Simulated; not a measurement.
## What a change of settings does to a run on ThP

The cell comes from COD entry 1538567, which wasn't checked; take it as a given geometry.

First run: DFT, PBE, PAW with the program's default frozen-core files, scalar-relativistic.

Command: `dft run input.yaml --threads 1 --pin off --max-ram 2048MiB --backend cpu --events-out ev --progress --plain --runs-dir out` The run took about 15 s on 1 thread of a shared machine.

```yaml
crystal:
  lattice:
    - [0.0, 2.912, 2.912]
    - [2.912, 0.0, 2.912]
    - [2.912, 2.912, 0.0]
  atoms:
    - { symbol: Th, position: [0.5, 0.5, 0.5] }
    - { symbol: P, position: [0.0, 0.0, 0.0] }
kpoints:
  mp_grid: { grid: [10, 10, 10] }
scf:
  occupations: { method: fermi_dirac, width: 0.05 }
hamiltonian:
  xc: pbe
  pseudopotentials: { kind: paw }
output:
  forces: true
  stress: true
  efg: { contact_densities: true }
  write_density: true
  write_potential: true
  elf: true
  volumetric_format: npy
relax:
  f_tol: 0.005
  max_steps: 80
  cell: {}
```

Result: converged; relaxed volume 25.117 Å³/atom; 26 SCF iterations in all.

Spin–orbit coupling is left out, though it moves levels of the heavy atoms by tenths of an eV or more.

The input is then changed:

```diff
@@ -12,5 +12,5 @@
   occupations: { method: fermi_dirac, width: 0.05 }
 hamiltonian:
-  xc: pbe
+  xc: rpbe
   pseudopotentials: { kind: paw }
 output:
@@ -18,11 +18,8 @@
   stress: true
   efg: { contact_densities: true }
-  write_density: true
-  write_potential: true
-  elf: true
-  volumetric_format: npy
 relax:
   f_tol: 0.005
   max_steps: 80
   cell: {}
+  max_displacement: 0.5
```

What does the second run give?

It converged; relaxed volume 25.497 Å³/atom; 27 SCF iterations in all.

The results part of its log:

```
basis re-selected at this cell: Δ(F+E_penalty+E_count) = -1.563e-4 eV, ΔP = +0.003 GPa vs the last step (what re-selecting the basis moved, of the pressure what is left beyond the Pulay correction that the steps carried, after the strain that the cell walked since its last selection, with what the two solves' SCF thresholds leave and, on support functions, any second-order correction that the steps lacked; it is no measure of the basis error at this ecutwfc). This SCF's stress stands 1.58e-2 GPa from its target on what of the cell is left free (relax.cell.stress_tol is 5.00e-2 GPa) and its largest allowed force component is 2.65e-30 eV/Å (relax.f_tol is 5.00e-3 eV/Å): within both
SCF converged after 5 iterations
Free energy (F): -14013.871768 eV
Harris-Foulkes:  -14013.871768 eV  (|F-HF|=3.64e-12)
Internal energy: -14013.860217 eV  (E = F + TS)
E sigma→0 (E₀):  -14013.865993 eV
Entropy (-TS):   -0.011551 eV (-5.776 meV/atom)
Fermi energy:    12.882322 eV
--- Per-component energies (eV) ---
  E_band       = -5.427503
  E_kinetic    = 295.541510
  E_local      = -405.318460  (includes V_loc(G=0)·N_el)
  E_nonlocal   = 191.431754
  E_hartree    = 102.340864
  E_xc         = -451.280321
  E_vxc        = -238.532275  (∫ρ·V_xc dr)
  E_paw        = -12638.858737  (= ΣΔE_a)
  E_vpaw       = -53.231760  (= ΣTr[D̂ρ^β])
  E_aug_tail   = 0.000003  (compensation charges beyond the density's cutoff)
  E_ewald      = -1107.648423
  E_core_change = -0.068408  (= ΣΔE_core)
  E_smearing   = -0.011551  (= −TS)
  E_closure    = 0.000000  (closes the sum)
  Σ components = -14013.871768   (vs F -14013.871768, Δ=0.00e0)
--- Forces (eV/Å), atoms counted from 1 ---
  atom   1  Th     0.00000000    -0.00000000     0.00000000
  atom   2  P     -0.00000000     0.00000000     0.00000000
  max |Σ_I F_I| component: 5.75e-30 eV/Å
--- Stress (GPa, compression-positive) ---
       -0.015844      -0.000000      -0.000000
       -0.000000      -0.015844      -0.000000
       -0.000000      -0.000000      -0.015844
  P = ⅓ Tr σ = -0.0158 GPa (-0.158 kbar)
--- PAW observables at the nuclei: V_zz in 10²¹ V/m², potentials from the cell's mean, atoms counted from 1 ---
  atom   1  Th V_zz =    -0.000000   η = 0.0000   by run symmetry: forbidden
            electrostatic potential = -20417.652686 V   contact ρ = 31096618.091490 e/Å³
  atom   2  P  V_zz =    +0.000000   η = 0.0000   by run symmetry: forbidden
            electrostatic potential = -1502.365238 V   contact ρ = 16034.857715 e/Å³
--- Relaxed structure (4 steps of the walk, 3 accepted, 1 SCFs on fresh bases) ---
  F+E_penalty+E_count = -14013.87176839 eV   max|allowed force component| = 2.646e-30 eV/Å   (the final SCF, on the basis selected at the relaxed cell)
  cell:  # Å, volume = 50.9944 Å³
    - [-1.4267041692107653e-33, 2.9432754661044553, 2.9432754661044553]
    - [2.9432754661044553, -3.566760423026913e-33, 2.9432754661044553]
    - [2.9432754661044553, 2.9432754661044553, 1.2228892878949416e-33]
  atoms:
    - { symbol: Th, position: [0.5, 0.5, 0.5] }
    - { symbol: P, position: [9.937202127265856e-48, -9.173555067239516e-48, -1.4323277548955614e-47] }
```
